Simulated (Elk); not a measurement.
**Band structure of TmSe**

```yaml
crystal:
  lattice:
    - [0.00000, 2.82000, 2.82000]
    - [2.82000, 0.00000, 2.82000]
    - [2.82000, 2.82000, 0.00000]
  atoms:
    - { symbol: Tm, position: [0.50000, 0.50000, 0.50000] }
    - { symbol: Se, position: [0.00000, 0.00000, 0.00000] }
```

Atom numbers follow the list: Tm1, Se2.

The cell comes from COD entry 1538171, which wasn't checked; take it as a given geometry.

Where the f shell is localised, expect the real compound to differ from this run without U.

Runs of this kind can end on a higher state of the open shell or of the magnetic order, so this needn't be the ground state of the method.

No spin–orbit coupling, which matters for the heavy atoms here.

Theory: DFT, PBE, all-electron APW+lo, Dirac cores, scalar-relativistic bands in Elk 11.2.3 with local patches.

The runs use a Γ-centred 9×9×9 k mesh, Fermi–Dirac smearing of 0.0272 eV, R·Kmax = 8 on the mean sphere radius, lmax = 10, spin-polarised from start moments Tm1 up, ending with a cell moment of 1.14 μB; no run of a second program bears this one out, and levels, gaps and moments can depend on Elk's basis and start.

Points in fractions of the reciprocal vectors of this cell: Γ (0, 0, 0), X (0.5, 0, 0.5), U (0.625, 0.25, 0.625), K (0.375, 0.375, 0.75), L (0.5, 0.5, 0.5), W (0.5, 0.25, 0.75). The path joins them by straight lines in the order Γ–X–U–K–Γ–L–W–X; legs that retrace an earlier one aren't tabulated. Energies are in eV from the Fermi level.

Question: Metal or insulator at this level of theory?

Answer: No gap opens: metallic or semimetallic.

Question: Tabulate bands 16 to 23 of the spin-up channel, counted from the lowest band of the run, along the path.

Answer: 
```json
{"k (1/Å)": "0.00", "point": "Γ", "band 16": "-1.05", "band 17": "-1.03", "band 18": "-0.58", "band 19": "-0.56", "band 20": "-0.52", "band 21": "1.18", "band 22": "1.18", "band 23": "1.19"}
{"k (1/Å)": "0.16", "point": "", "band 16": "-1.06", "band 17": "-1.04", "band 18": "-0.77", "band 19": "-0.66", "band 20": "-0.60", "band 21": "1.01", "band 22": "1.52", "band 23": "1.52"}
{"k (1/Å)": "0.32", "point": "", "band 16": "-1.09", "band 17": "-1.06", "band 18": "-0.95", "band 19": "-0.78", "band 20": "-0.71", "band 21": "0.59", "band 22": "2.10", "band 23": "2.32"}
{"k (1/Å)": "0.48", "point": "", "band 16": "-1.10", "band 17": "-1.10", "band 18": "-1.02", "band 19": "-0.84", "band 20": "-0.77", "band 21": "0.09", "band 22": "2.50", "band 23": "2.77"}
{"k (1/Å)": "0.64", "point": "", "band 16": "-1.12", "band 17": "-1.11", "band 18": "-1.06", "band 19": "-0.87", "band 20": "-0.80", "band 21": "-0.38", "band 22": "2.94", "band 23": "3.08"}
{"k (1/Å)": "0.80", "point": "", "band 16": "-1.13", "band 17": "-1.12", "band 18": "-1.07", "band 19": "-0.87", "band 20": "-0.80", "band 21": "-0.75", "band 22": "3.22", "band 23": "3.38"}
{"k (1/Å)": "0.95", "point": "", "band 16": "-1.14", "band 17": "-1.11", "band 18": "-1.07", "band 19": "-0.99", "band 20": "-0.87", "band 21": "-0.80", "band 22": "3.04", "band 23": "3.60"}
{"k (1/Å)": "1.11", "point": "X", "band 16": "-1.14", "band 17": "-1.11", "band 18": "-1.08", "band 19": "-1.07", "band 20": "-0.87", "band 21": "-0.80", "band 22": "2.83", "band 23": "3.69"}
{"k (1/Å)": "1.25", "point": "", "band 16": "-1.15", "band 17": "-1.11", "band 18": "-1.08", "band 19": "-1.07", "band 20": "-0.89", "band 21": "-0.55", "band 22": "3.09", "band 23": "3.90"}
{"k (1/Å)": "1.38", "point": "", "band 16": "-1.15", "band 17": "-1.11", "band 18": "-1.08", "band 19": "-1.07", "band 20": "-0.94", "band 21": "0.02", "band 22": "3.70", "band 23": "4.48"}
{"k (1/Å)": "1.51", "point": "U", "band 16": "-1.15", "band 17": "-1.11", "band 18": "-1.09", "band 19": "-1.07", "band 20": "-0.99", "band 21": "0.77", "band 22": "4.22", "band 23": "4.63"}
{"k (1/Å)": "1.64", "point": "", "band 16": "-1.15", "band 17": "-1.12", "band 18": "-1.11", "band 19": "-1.06", "band 20": "-1.01", "band 21": "1.22", "band 22": "3.79", "band 23": "4.20"}
{"k (1/Å)": "1.78", "point": "", "band 16": "-1.14", "band 17": "-1.13", "band 18": "-1.11", "band 19": "-1.05", "band 20": "-1.02", "band 21": "1.95", "band 22": "2.85", "band 23": "4.10"}
{"k (1/Å)": "1.92", "point": "", "band 16": "-1.14", "band 17": "-1.13", "band 18": "-1.11", "band 19": "-1.04", "band 20": "-1.03", "band 21": "1.95", "band 22": "2.85", "band 23": "4.10"}
{"k (1/Å)": "2.05", "point": "", "band 16": "-1.14", "band 17": "-1.13", "band 18": "-1.11", "band 19": "-1.05", "band 20": "-1.00", "band 21": "1.22", "band 22": "3.79", "band 23": "4.20"}
{"k (1/Å)": "2.19", "point": "K", "band 16": "-1.15", "band 17": "-1.13", "band 18": "-1.10", "band 19": "-1.06", "band 20": "-0.98", "band 21": "0.77", "band 22": "4.22", "band 23": "4.63"}
{"k (1/Å)": "2.34", "point": "", "band 16": "-1.16", "band 17": "-1.13", "band 18": "-1.10", "band 19": "-1.06", "band 20": "-1.01", "band 21": "1.83", "band 22": "3.99", "band 23": "4.13"}
{"k (1/Å)": "2.49", "point": "", "band 16": "-1.15", "band 17": "-1.13", "band 18": "-1.10", "band 19": "-1.06", "band 20": "-1.02", "band 21": "3.08", "band 22": "3.33", "band 23": "3.48"}
{"k (1/Å)": "2.63", "point": "", "band 16": "-1.14", "band 17": "-1.12", "band 18": "-1.11", "band 19": "-1.04", "band 20": "-1.00", "band 21": "2.72", "band 22": "2.85", "band 23": "3.38"}
{"k (1/Å)": "2.78", "point": "", "band 16": "-1.12", "band 17": "-1.11", "band 18": "-1.08", "band 19": "-1.01", "band 20": "-0.98", "band 21": "2.20", "band 22": "2.29", "band 23": "2.92"}
{"k (1/Å)": "2.93", "point": "", "band 16": "-1.11", "band 17": "-1.09", "band 18": "-0.99", "band 19": "-0.96", "band 20": "-0.93", "band 21": "1.78", "band 22": "1.82", "band 23": "2.45"}
{"k (1/Å)": "3.08", "point": "", "band 16": "-1.08", "band 17": "-1.07", "band 18": "-0.88", "band 19": "-0.86", "band 20": "-0.79", "band 21": "1.46", "band 22": "1.47", "band 23": "1.85"}
{"k (1/Å)": "3.22", "point": "", "band 16": "-1.06", "band 17": "-1.05", "band 18": "-0.72", "band 19": "-0.68", "band 20": "-0.62", "band 21": "1.26", "band 22": "1.26", "band 23": "1.39"}
{"k (1/Å)": "3.37", "point": "Γ", "band 16": "-1.05", "band 17": "-1.03", "band 18": "-0.58", "band 19": "-0.56", "band 20": "-0.52", "band 21": "1.18", "band 22": "1.18", "band 23": "1.19"}
{"k (1/Å)": "3.53", "point": "", "band 16": "-1.06", "band 17": "-1.05", "band 18": "-0.73", "band 19": "-0.68", "band 20": "-0.66", "band 21": "1.24", "band 22": "1.35", "band 23": "1.35"}
{"k (1/Å)": "3.69", "point": "", "band 16": "-1.08", "band 17": "-1.06", "band 18": "-0.93", "band 19": "-0.86", "band 20": "-0.84", "band 21": "1.32", "band 22": "1.76", "band 23": "1.76"}
{"k (1/Å)": "3.85", "point": "", "band 16": "-1.12", "band 17": "-1.07", "band 18": "-1.03", "band 19": "-0.97", "band 20": "-0.97", "band 21": "1.52", "band 22": "2.36", "band 23": "2.36"}
{"k (1/Å)": "4.01", "point": "", "band 16": "-1.14", "band 17": "-1.10", "band 18": "-1.08", "band 19": "-1.03", "band 20": "-1.02", "band 21": "1.90", "band 22": "3.12", "band 23": "3.13"}
{"k (1/Å)": "4.18", "point": "", "band 16": "-1.16", "band 17": "-1.13", "band 18": "-1.10", "band 19": "-1.05", "band 20": "-1.03", "band 21": "2.45", "band 22": "3.93", "band 23": "3.93"}
{"k (1/Å)": "4.34", "point": "L", "band 16": "-1.16", "band 17": "-1.14", "band 18": "-1.10", "band 19": "-1.06", "band 20": "-1.04", "band 21": "2.86", "band 22": "4.14", "band 23": "4.37"}
{"k (1/Å)": "4.47", "point": "", "band 16": "-1.15", "band 17": "-1.14", "band 18": "-1.11", "band 19": "-1.05", "band 20": "-1.04", "band 21": "2.81", "band 22": "3.92", "band 23": "4.39"}
{"k (1/Å)": "4.60", "point": "", "band 16": "-1.14", "band 17": "-1.14", "band 18": "-1.11", "band 19": "-1.05", "band 20": "-1.04", "band 21": "2.69", "band 22": "3.37", "band 23": "4.55"}
{"k (1/Å)": "4.73", "point": "", "band 16": "-1.14", "band 17": "-1.13", "band 18": "-1.11", "band 19": "-1.05", "band 20": "-1.04", "band 21": "2.56", "band 22": "2.82", "band 23": "4.75"}
{"k (1/Å)": "4.86", "point": "", "band 16": "-1.14", "band 17": "-1.14", "band 18": "-1.11", "band 19": "-1.04", "band 20": "-1.04", "band 21": "2.45", "band 22": "2.45", "band 23": "4.46"}
{"k (1/Å)": "4.99", "point": "", "band 16": "-1.15", "band 17": "-1.14", "band 18": "-1.11", "band 19": "-1.04", "band 20": "-1.02", "band 21": "2.34", "band 22": "2.38", "band 23": "3.76"}
{"k (1/Å)": "5.12", "point": "W", "band 16": "-1.14", "band 17": "-1.14", "band 18": "-1.12", "band 19": "-1.05", "band 20": "-1.01", "band 21": "2.36", "band 22": "2.36", "band 23": "3.44"}
{"k (1/Å)": "5.26", "point": "", "band 16": "-1.15", "band 17": "-1.15", "band 18": "-1.11", "band 19": "-1.06", "band 20": "-0.98", "band 21": "1.24", "band 22": "3.40", "band 23": "3.53"}
{"k (1/Å)": "5.40", "point": "", "band 16": "-1.15", "band 17": "-1.14", "band 18": "-1.11", "band 19": "-1.06", "band 20": "-0.94", "band 21": "0.25", "band 22": "3.28", "band 23": "4.59"}
{"k (1/Å)": "5.54", "point": "", "band 16": "-1.14", "band 17": "-1.13", "band 18": "-1.11", "band 19": "-1.07", "band 20": "-0.88", "band 21": "-0.50", "band 22": "3.05", "band 23": "3.97"}
{"k (1/Å)": "5.68", "point": "X", "band 16": "-1.14", "band 17": "-1.11", "band 18": "-1.08", "band 19": "-1.07", "band 20": "-0.87", "band 21": "-0.80", "band 22": "2.83", "band 23": "3.69"}
```

Run time: the Elk run behind this (2 atoms in its input) took 4.9 min (wall time) on one thread (processor not recorded).
